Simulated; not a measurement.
A sound run on DyZn (P4/mmm), no spin polarisation (DFT, PBEsol, PAW with the program's default frozen-core files, scalar-relativistic):

```yaml
crystal:
  lattice:
    - [3.568, 3.568, 0.0]
    - [0.0, 0.0, 3.545]
    - [3.568, -3.568, 0.0]
  atoms:
    - { symbol: Dy, position: [0.0, 0.0, 0.0] }
    - { symbol: Dy, position: [0.5, 0.0, 0.5] }
    - { symbol: Zn, position: [0.5, 0.5, 0.0] }
    - { symbol: Zn, position: [0.0, 0.5, 0.5] }
kpoints:
  mp_grid: { grid: [6, 9, 6] }
scf:
  occupations: { method: fermi_dirac, width: 0.05 }
hamiltonian:
  xc: pbesol
  pseudopotentials: { kind: paw }
output:
  forces: true
  stress: true
  eigenvalues: true
```

It converged in 11 iterations. The run has no spin polarisation. Pressure -2.19 GPa.

The input is then changed, output keys apart:

```diff
-  mp_grid: { grid: [6, 9, 6] }
+  mp_grid: { grid: [8, 11, 8] }
+  convergence: { dr2_threshold: 0.0001 }
+basis:
+  ecutrho_ratio: 6
```

**Question.** What does the program do with it?

**Answer.** The run converged. Free energy -27548.6578 eV against -27548.6577 eV, cell moment 0.00 μB, pressure -2.19 GPa. The change did no harm here: the energy is that of the sound run to 1 meV per atom.
```
Warning: scf.convergence.dr2_threshold = 1e-4 eV is looser than this run's default, which is 1e-7 eV or tighter. The error in the forces grows as the threshold's square root, so leave the key out unless less accurate forces are enough
Warning: output.stress: scf.convergence.dr2_threshold = 1e-4 eV is looser than the 4e-10 eV advised for a printed stress (1e-10 eV for each atom of the cell: 4). What an SCF threshold leaves in a stress goes as its square root, and in the free energy as the threshold itself, and one threshold admits the most on a small cell: of the crystals measured, under no hybrid functional and no lock of the m …
band count auto-derived: 42 (N_el = 64.0; filled up to band 32; 39 by the electrons, moments and atoms)
Engine: dft
Pseudopotentials: kind: paw
Pseudopotential: Dy, paw, valence charge 20, recommended cutoff 420 eV (normal), Dy.paw
Pseudopotential: Zn, paw, valence charge 12, recommended cutoff 420 eV (normal), Zn.paw
Functional definition: PBEsol
  exchange = pbesol_x
  correlation = pbesol_c
Crystal: 4 atoms, lattice volume = 90.260 Å³
Basis set: ecut = 420 eV, 1767 PW (Γ), exchange–correlation on 90×60×90 points (8 copies of the dense FFT grid, shifted against one another)
Bands: 42, of which v1, the nominal top of the filled ones, is band 32 counted from 1 (31 counted from 0)
[...]
  atom   3  Zn     0.00000000     0.00000000    -0.00000000
  atom   4  Zn     0.00000000    -0.00000000    -0.00000000
  max |Σ_I F_I| component: 4.81e-29 eV/Å
--- Stress (GPa, compression-positive) ---
       -2.251378      -0.000000      -0.000000
       -0.000000      -2.251378      -0.000000
       -0.000000       0.000000      -2.070959
  P = ⅓ Tr σ = -2.1912 GPa (-21.912 kbar)
--- Band table (eV; the first three rows and the last of 90) ---
  k-point 0: bands = ["-33.0055", "-32.9637", "-9.4904", "-9.4904", "-9.1140", "-9.1140", "-9.1044", "-9.0231", "4.8314", "4.8397", "4.8403", "4.8988", "4.9139", "4.9584", "4.9584", "5.0379", "5.0417", "5.0417", "5.1692", "8.0670", "11.5293", "11.5293", "11.8111", "11.8283", "11.8283", "11.8318", "11.8318", "11.8336", "11.8343", "11.8398", "11.8398", "11.9137", "11.9416", "11.9705", "12.5526", "12 …
  k-point 1: bands = ["-33.0039", "-32.9653", "-9.4797", "-9.4767", "-9.1323", "-9.1289", "-9.1014", "-9.0263", "4.8425", "4.8465", "4.8533", "4.9025", "4.9616", "4.9666", "5.0177", "5.0386", "5.0436", "5.0584", "5.1569", "8.0514", "11.3062", "11.5498", "11.8162", "11.8179", "11.8237", "11.8243", "11.8280", "11.8350", "11.8378", "11.8390", "11.8407", "11.9129", "11.9368", "11.9675", "12.0596", "12 …
  k-point 2: bands = ["-32.9993", "-32.9698", "-9.4478", "-9.4372", "-9.1826", "-9.1711", "-9.0929", "-9.0354", "4.8642", "4.8717", "4.8899", "4.9103", "4.9709", "4.9880", "5.0134", "5.0298", "5.0470", "5.1219", "5.4218", "7.8942", "10.8971", "11.6046", "11.7783", "11.8036", "11.8105", "11.8206", "11.8305", "11.8432", "11.8433", "11.8479", "11.8531", "11.9108", "11.9235", "11.9583", "11.9656", "12 …
  k-point 89: bands = ["-32.9624", "-32.9624", "-9.4962", "-9.4962", "-9.4884", "-9.4884", "-9.0301", "-9.0301", "4.8335", "4.8335", "4.9027", "4.9027", "4.9549", "4.9549", "4.9552", "4.9552", "5.1691", "5.1691", "8.0988", "8.0988", "11.4767", "11.4767", "11.5386", "11.5386", "11.8084", "11.8084", "11.8359", "11.8359", "11.8399", "11.8399", "11.9408", "11.9408", "11.9689", "11.9689", "12.2649", "1 …
```

Of two timed runs behind this (inputs of 4 atoms), the shorter needed 9.3 s of wall time and the longer 14 s, on 2 threads of Arm Neoverse V1. Launch command: `dft run input.yaml --threads 2 --pin off --max-ram 6144MiB --backend cpu --events-out ev --progress --plain --runs-dir out`. The hosts were shared with other jobs. The program was a development build.
